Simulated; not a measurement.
Space group I4/mcm (No. 140). a = 6.302 Å, b = 6.302 Å, c = 5.632 Å, α = 90.00°, β = 90.00°, γ = 90.00°
| atom | site | symmetry | x | y | z |
| --- | --- | --- | --- | --- | --- |
| Sc | 8h | m.2m | 0.1782 | 0.6782 | 0.0000 |
| Co | 4a | 422 | 0.0000 | 0.0000 | 0.2500 |

Equation of state of this Sc2Co structure (not necessarily the ground state), with shape and atoms relaxed at each volume where symmetry leaves them free. It has no gap at any of these volumes. These are results of an electronic-structure code, DFT PBE, scalar-relativistic, plane waves, PAW, not measurements.

Settings: cutoff 420 eV, Γ-centred mesh 8×8×8 on the computed 6-atom cell, Gaussian smearing of 0.10 eV; no spin polarisation.

```json
{"V (Å³/atom)": "16.403", "E − E(largest V) (meV/atom)": "43.44", "P (GPa)": "13.87"}
{"V (Å³/atom)": "16.962", "E − E(largest V) (meV/atom)": "2.70", "P (GPa)": "9.62"}
{"V (Å³/atom)": "17.521", "E − E(largest V) (meV/atom)": "-24.19", "P (GPa)": "5.94"}
{"V (Å³/atom)": "18.080", "E − E(largest V) (meV/atom)": "-39.09", "P (GPa)": "2.74"}
{"V (Å³/atom)": "18.640", "E − E(largest V) (meV/atom)": "-43.60", "P (GPa)": "-0.03"}
{"V (Å³/atom)": "19.199", "E − E(largest V) (meV/atom)": "-39.08", "P (GPa)": "-2.44"}
{"V (Å³/atom)": "19.758", "E − E(largest V) (meV/atom)": "-26.76", "P (GPa)": "-4.52"}
{"V (Å³/atom)": "20.504", "E − E(largest V) (meV/atom)": "0.00", "P (GPa)": "-6.86"}
```

Task: Fit a third-order Birch–Murnaghan equation to E(V).

Result: V0 = 18.63 Å³/atom, B0 = 86 GPa, B0' = 3.7.

Spin polarisation was left out, and a magnetic state may lie lower.

Cost: 8 runs of about 11 core-minutes in all, on Intel Xeon Platinum 8488C (Sapphire Rapids) (shared hosts).